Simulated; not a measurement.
Take a crystal in which Sn has been replaced by C on all its sites, with the cell rescaled by a rough guess (in some cases also distorted within its space group) and nothing relaxed:

```yaml
crystal:
  lattice:
    - [4.10957, 0.00000, 0.00000]
    - [-2.05478, 3.55899, 0.00000]
    - [0.00000, 0.00000, 4.89932]
  atoms:
    - { symbol: Ba, position: [0.00000, 0.00000, 0.50000] }
    - { symbol: C, position: [0.66667, 0.33333, 0.89694] }
    - { symbol: C, position: [0.33333, 0.66667, 0.10306] }
```

These are results of DFT PBEsol, scalar-relativistic, plane waves, PAW, not measurements.

Settings: cutoff 420 eV, Γ-centred mesh 12×12×8 on the computed 3-atom cell, Gaussian smearing of 0.01 eV; no spin polarisation.

Problem. Will this cell want to expand or contract, and how hard?

Solution. The pressure is -16.4 GPa (positive in compression), so the cell would contract.

Problem. Is it a metal on this mesh?

Solution. No: the gap is 0.07 eV, the least direct gap 0.09 eV.

Problem. What is its energy against the elements in their standard states?

Solution. +2.462 eV/atom at this unrelaxed geometry, with the elements in the same functional.

Spin-orbit coupling is left out, which matters for the bands of heavy elements.

Run times: 3 timed runs behind this took 0.39 to 7.2 s of wall time each, on 1 to 4 threads (processor not recorded). Among them: PBEsol single point, 7.2 s on one thread. The program was a development build.
